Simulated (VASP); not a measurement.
# Ta2C (P-3m1) in VASP: notebook

The runs below take Ta2C through single point, with PBE.

Everything below comes from runs of VASP 6.6.1. Logs are shortened: lines on timing, memory, paths and dates and some standing lists are left out, and cuts for length are marked.

### 1 The structure

The structure is trigonal, space group P-3m1 (No. 164). The conventional cell has a = 3.106 Å, b = 3.106 Å, c = 4.946 Å, α = 90.00°, β = 90.00°, γ = 120.00°. Around Ta (site symmetry 3m) lie 3 C at 2.18 Å. C (site symmetry -3m) is surrounded by 6 Ta at 2.18 Å.

### 2 Single point, PBE

File INCAR:

```
ADDGRID = F ; ALGO = Normal
EDIFF = 1E-6 ; ENCUT = 400
GGA = PE ; ISIF = 2
ISMEAR = 0 ; LASPH = T
LCHARG = F ; LREAL = F
LWAVE = F ; NELM = 100
PREC = Accurate ; SIGMA = 0.05
```

File KPOINTS:

```
k-points
0
Gamma
  15 15 8
```

File POSCAR:

```
Ta2C
1.0
    3.1059000000      0.0000000000      0.0000000000
   -1.5529500000      2.6897883016      0.0000000000
    0.0000000000      0.0000000000      4.9464000000
Ta C
2 1
Direct
    0.6666666667      0.3333333333      0.7479900000
    0.3333333333      0.6666666667      0.2520100000
    0.0000000000      0.0000000000      0.0000000000
```

Potentials or basis: VASP PAW PBE potentials, release 64 (Ta_pv, C).

Started as:

```
$ cat potpaw_PBE.64/Ta_pv/POTCAR potpaw_PBE.64/C/POTCAR > POTCAR
$ mpirun -np 1 vasp_std > vasp.out
```

OUTCAR:

```text
EDIFF = 1E-6
   ENCUT = 400
   GGA = PE
   ISIF = 2
   ISMEAR = 0
   LASPH = T
   LREAL = F
   NELM = 100
   PREC = Accurate

 Found    192 irreducible k-points:

 Following reciprocal coordinates:
            Coordinates               Weight
  0.000000  0.000000  0.000000      1.000000
  0.066667  0.000000  0.000000      6.000000
  0.133333  0.000000  0.000000      6.000000
  0.200000 -0.000000  0.000000      6.000000
  0.266667  0.000000  0.000000      6.000000
  0.333333 -0.000000  0.000000      6.000000
   k-points           NKPTS =    192   k-points in BZ     NKDIM =    192   number of bands    NBANDS=     17
   number of dos      NEDOS =    301   number of ions     NIONS =      3
   total plane-waves  NPLWV =  12800
   dimension x,y,z NGX =    20 NGY =   20 NGZ =   32
   dimension x,y,z NGXF=    40 NGYF=   40 NGZF=   64
   ions per type =               2   1
   NGX,Y,Z   is equivalent  to a cutoff of  10.71, 10.71, 10.76 a.u.
   NGXF,Y,Z  is equivalent  to a cutoff of  21.41, 21.41, 21.51 a.u.
 SYSTEM =  unknown system
   PREC   = accura    normal or accurate (medium, high low for compatibility)
   ISTART =      0    job   : 0-new  1-cont  2-samecut
   ICHARG =      2    charge: 1-file 2-atom 10-const
   ISPIN  =      1    spin polarized calculation?
   LNONCOLLINEAR =      F non collinear calculations
   LSORBIT =      F    spin-orbit coupling
   LASPH  =      T    aspherical Exc in radial PAW
   ENCUT  =  400.0 eV  29.40 Ry    5.42 a.u.   5.06  5.06  8.07*2*pi/ulx,y,z
   NELM   =    100;   NELMIN=  2; NELMDL= -5     # of ELM steps
   EDIFF  = 0.1E-05   stopping-criterion for ELM
   LREAL  =      F    real-space projection
   EDIFFG = 0.1E-04   stopping-criterion for IOM
   NSW    =      0    number of steps for IOM
   IBRION =     -1    ionic relax: 0-MD 1-quasi-New 2-CG
   NFREE  =      0    steps in history (QN), initial steepest desc. (CG)
   ISIF   =      2    stress and relaxation
   ISYM   =      2    0-nonsym 1-usesym 2-fastsym
   POTIM  = 0.5000    time-step for ionic-motion
   TEBEG  =    0.0;   TEEND  =   0.0 temperature during run
   PSTRESS=    0.0 pullay stress
   NELECT =      26.0000    total number of electrons
   NUPDOWN=      -1.0000    fix difference up-down
   EMIN   =  10.00;   EMAX   =-10.00  energy-range for DOS
   EFERMI =   0.00;   METHOD = LEGACY
   ISMEAR =     0;   SIGMA  =   0.05  broadening in eV -4-tet -1-fermi 0-gaus
   EFERMI_NEDOS =   21; number of points for ismear=-14 and -15
   IALGO  =     38    algorithm
   IMIX   =      4    mixing-type and parameters
     AMIX     =   0.40;   BMIX     =  1.00
     AMIX_MAG =   1.60;   BMIX_MAG =  1.00
  volume/ion in A,a.u.               =      13.77        92.95
  Fermi-wavevector in a.u.,A,eV,Ry     =   1.402817  2.650940 26.774843  1.967895
  Thomas-Fermi vector in A             =   2.525541
   LORBIT       =      0    0 simple, 1 ext, 2 COOP (PROOUT), +10 PAW based schemes
   GGA     = PE    functional components
   LHFCALC =     F    Hartree Fock is set to
   AEXX    =    0.0000 exact exchange contribution
   IVDW    =     0    specifies the selected vdW correction
   LEPSILON=     F    determine dielectric tensor
   LRPA    =     F    only Hartree local field effects (RPA)
 non-spin polarized calculation
 Gauss-broadening in eV      SIGMA  =   0.05
  energy-cutoff  :      400.00
  volume of cell :       41.32
 maximum number of plane-waves:       768
   NGX = 11   NGY = 11   NGZ = 17

 number of electron      26.0000004 magnetization

 Free energy of the ion-electron system (eV)
  ---------------------------------------------------
  ext. energy  EPLUGINS =         0.00000000
  ---------------------------------------------------
  free energy    TOTEN  =       -34.66995517 eV

  energy without entropy =      -34.66928412  energy(sigma->0) =      -34.66961964

 E-fermi :   6.5636     XC(G=0): -12.7667

 val. band max:        6.5493858778   @ k =   0.0000   0.0000   0.0000
 cond. band min:       6.5670934583   @ k =  -0.1333   0.3333   0.2500
 fundamental gap:      0.0177075804
 Fermi energy:         6.5636195681

 k-point     1 :       0.0000    0.0000    0.0000
  band No.  band energies     occupation
      1     -28.2936      2.00000
      2     -27.6223      2.00000
      3     -27.6223      2.00000
      4     -27.5120      2.00000
      5     -27.5120      2.00000
      6     -27.4254      2.00000
[... 9 lines left out ...]
     16       7.6944      0.00000
     17       8.9526      0.00000

 k-point     2 :       0.0667    0.0000    0.0000
  band No.  band energies     occupation
      1     -28.2816      2.00000
      2     -27.6488      2.00000
      3     -27.6317      2.00000
      4     -27.5380      2.00000
      5     -27.5145      2.00000
      6     -27.4300      2.00000
[... 9 lines left out ...]
     16       7.5248      0.00000
     17       9.1308      0.00000

 k-point     3 :       0.1333    0.0000    0.0000
  band No.  band energies     occupation
      1     -28.2469      2.00000
      2     -27.7234      2.00000
      3     -27.6571      2.00000
      4     -27.6103      2.00000
      5     -27.5225      2.00000
      6     -27.4438      2.00000
[... 9 lines left out ...]
     16       7.5659      0.00000
     17       9.5017      0.00000

 k-point     4 :       0.2000   -0.0000    0.0000
  band No.  band energies     occupation
      1     -28.1927      2.00000
      2     -27.8327      2.00000
      3     -27.7136      2.00000
      4     -27.6926      2.00000
      5     -27.5360      2.00000
      6     -27.4675      2.00000
[... 9 lines left out ...]
     16       8.1567      0.00000
     17       9.9264      0.00000

 k-point     5 :       0.2667    0.0000    0.0000
  band No.  band energies     occupation
      1     -28.1255      2.00000
      2     -27.9563      2.00000
      3     -27.8278      2.00000
      4     -27.7315      2.00000
      5     -27.5531      2.00000
      6     -27.5013      2.00000
[... 9 lines left out ...]
     16       8.9287      0.00000
     17      10.2923      0.00000

 k-point     6 :       0.3333   -0.0000    0.0000
  band No.  band energies     occupation
      1     -28.0905      2.00000
      2     -28.0351      2.00000
      3     -27.9322      2.00000
      4     -27.7673      2.00000
      5     -27.5706      2.00000
      6     -27.5436      2.00000
[... 9 lines left out ...]
     16       9.8023      0.00000
     17      10.5366      0.00000

 [... further k-points ...]

------------------------ aborting loop because EDIFF is reached ----------------------------------------

  FORCE on cell =-STRESS in cart. coord.  units (eV):
  Direction    XX          YY          ZZ          XY          YZ          ZX
  --------------------------------------------------------------------------------------
  -------------------------------------------------------------------------------------
  Total        1.0241146      1.0241146      0.9034005      0.0000000      0.0000000      0.0000000
  in kB       39.7067483     39.7067483     35.0264479      0.0000000      0.0000000      0.0000000
  external PRESSURE =      38.1466482 kB  Pullay stress =       0.0000000 kB

 VOLUME and BASIS-vectors are now :
 -----------------------------------------------------------------------------
  energy-cutoff  :      400.00
  volume of cell :       41.32
      direct lattice vectors                 reciprocal lattice vectors
     3.105900000  0.000000000  0.000000000     0.321967868  0.185888235  0.000000000
    -1.552950000  2.689788302  0.000000000     0.000000000  0.371776470  0.000000000
     0.000000000  0.000000000  4.946400000     0.000000000  0.000000000  0.202167233

 POSITION                                       TOTAL-FORCE (eV/Angst)
 -----------------------------------------------------------------------------------
      1.55295      0.89660      3.69986        -0.000000     -0.000000     -0.291832
     -0.00000      1.79319      1.24654         0.000000      0.000000      0.291832
      0.00000      0.00000      0.00000        -0.000000      0.000000      0.000000
 -----------------------------------------------------------------------------------
    total drift:                                0.000000     -0.000000      0.000000

  FREE ENERGIE OF THE ION-ELECTRON SYSTEM (eV)
  ---------------------------------------------------
  free  energy   TOTEN  =       -34.6699551716 eV

  energy  without entropy=      -34.6692841150  energy(sigma->0) =      -34.66961964
```

Wall time 80 s (1 thread of AMD EPYC 7R43 (Zen 3), shared host); peak memory 0.16 GiB.

The run converged, but some of its settings lie outside the range that counts as converged, so its numbers aren't taken as properties of the crystal.

Results:

```yaml
Free_energy: -34.6700 eV
Largest_force: 0.292 eV/Å
Band_gap_on_the_k_mesh: none (metal or under the smearing width)
```

Caveat: the cutoff is under 1.25 times the usual one of these potentials, so pressure, stress and relaxed cells hold a basis-set (Pulay) error.

### 3 Single point, PBE

INCAR is that of step 2.

KPOINTS is that of step 2.

File POSCAR:

```
Ta2C
1.0
    3.1059000000      0.0000000000      0.0000000000
   -1.5529500000      2.6897883016      0.0000000000
    0.0000000000      0.0000000000      4.9464000000
Ta C
2 1
Direct
    0.6659420000      0.3523270000      0.7516750000
    0.3368170000      0.6397360000      0.2413060000
    0.0096560000      0.0175360000      0.0013920000
```

Potentials or basis: VASP PAW PBE potentials, release 64 (Ta_pv, C).

Started as:

```
$ cat potpaw_PBE.64/Ta_pv/POTCAR potpaw_PBE.64/C/POTCAR > POTCAR
$ mpirun -np 1 vasp_std > vasp.out
```

It took 6.5 min on 1 thread of AMD EPYC 7R43 (Zen 3), shared host; peak memory 0.43 GiB.

The run converged, but some of its settings lie outside the range that counts as converged, so its numbers aren't taken as properties of the crystal.

What came out:

| Quantity | Value |
| --- | --- |
| Free energy | -34.4949 eV |
| Largest force | 2.452 eV/Å |
| Band gap on the k mesh | none (metal or under the smearing width) |

Caveat: the cutoff is under 1.25 times the usual one of these potentials, so pressure, stress and relaxed cells hold a basis-set (Pulay) error.

### 4 For comparison

An earlier run on the cell as given: functional PBE; potentials or basis VASP PAW PBE potentials, release 64 (Ta_pv, C); cutoff 520 eV; k mesh 10 × 10 × 6; occupations fermi-dirac, width 0.05 eV; no spin polarisation.

- Pressure: 4.4 GPa
- Largest force: 0.235 eV/Å
- Band gap on the k mesh: none (metal or under the smearing width)
